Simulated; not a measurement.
Input of a run:

File input.yaml:

```yaml
crystal:
  lattice:
    - [0.0, 2.0859016414, 2.0859016414]
    - [2.0859016414, 0.0, 2.0859016414]
    - [2.0859016414, 2.0859016414, 0.0]
  atoms:
    - { symbol: Ni, position: [0.0, 0.0, 0.0], spin: 1.0 }
    - { symbol: O, position: [0.5, 0.5, 0.5] }
kpoints:
  mp_grid: { grid: [11, 11, 11] }
  band_path:
    path:
      - [0.0, 0.0, 0.0]
      - [0.5, 0.0, 0.5]
      - [0.5, 0.25, 0.75]
      - [0.375, 0.375, 0.75]
      - [0.0, 0.0, 0.0]
      - [0.5, 0.5, 0.5]
      - [0.625, 0.25, 0.625]
      - [0.5, 0.25, 0.75]
    npoints: 8
scf:
  occupations: { method: fermi_dirac, width: 0.05 }
hamiltonian:
  xc: r2scan
  pseudopotentials: { kind: all_electron, lapw: { basis_error: 0.001 } }
magnetization:
  spin_polarized: true
output:
  forces: true
  stress: true
  eigenvalues: true
```

Potentials or basis: all-electron LAPW, scalar-relativistic.

Launch:

```sh
$ dft run input.yaml --threads 2 --pin off --max-ram 6144MiB --backend cpu --events-out ev --progress --plain --runs-dir out
```

**Question.** What does it give for the net moment?

**Answer.** 2.00 μB per cell.

**Question.** Predict the pressure.

**Answer.** 2.5 GPa.

**Question.** What does it give for the site moments?

**Answer.** Ni +1.71; O +0.28 μB.

**Question.** Predict the band gap along the path.

**Answer.** 0.90 eV, indirect (least direct gap 1.85 eV).

Levels at the corners of the path, in eV from the valence-band top:
Spin up:
```
point  band 12  band 13  band 14  band 15  band 16  band 17
    Γ    -2.82    -2.82    -2.82     2.16    18.74    19.66
    X    -3.15    -2.12    -2.12     6.79    11.64    12.78
    W    -2.25    -2.12    -1.77     9.25    11.57    11.57
    K    -2.23    -1.95    -1.62     8.51    11.10    11.50
    Γ    -2.82    -2.82    -2.82     2.16    18.74    19.66
    L    -1.78     0.00     0.00     6.31    10.95    14.88
    U    -2.23    -1.95    -1.62     8.51    11.10    11.50
    W    -2.25    -2.12    -1.77     9.25    11.57    11.57
```
Spin down:
```csv
point,band 8,band 9,band 10,band 11,band 12,band 13,band 14,band 15,band 16,band 17
Γ,-2.23,-2.23,-2.18,-2.18,-2.18,0.90,0.90,2.76,18.84,19.98
X,-3.61,-3.61,-3.12,-1.21,-1.21,1.38,1.94,7.44,12.29,13.14
W,-5.65,-4.85,-1.40,-1.40,-1.21,1.80,2.46,10.09,12.11,12.11
K,-5.69,-4.04,-1.89,-1.34,-1.05,2.03,2.48,9.16,11.65,12.09
Γ,-2.23,-2.23,-2.18,-2.18,-2.18,0.90,0.90,2.76,18.84,19.98
L,-4.44,-4.44,-1.26,-1.26,-0.89,3.67,3.67,6.66,11.80,15.29
U,-5.69,-4.04,-1.89,-1.34,-1.05,2.03,2.48,9.16,11.65,12.09
W,-5.65,-4.85,-1.40,-1.40,-1.21,1.80,2.46,10.09,12.11,12.11
```

Caveat: a cell with one magnetic atom can't hold antiferromagnetic order, which such compounds often take. r2SCAN opens gaps a little over a GGA but as a rule still falls short of measured ones.

Time and hardware: the r2SCAN band structure behind this (2 atoms in its input) took 30 s on 2 threads of Arm Neoverse V2, with a peak memory of 0.53 GiB. The host was shared, and the program was a development build.
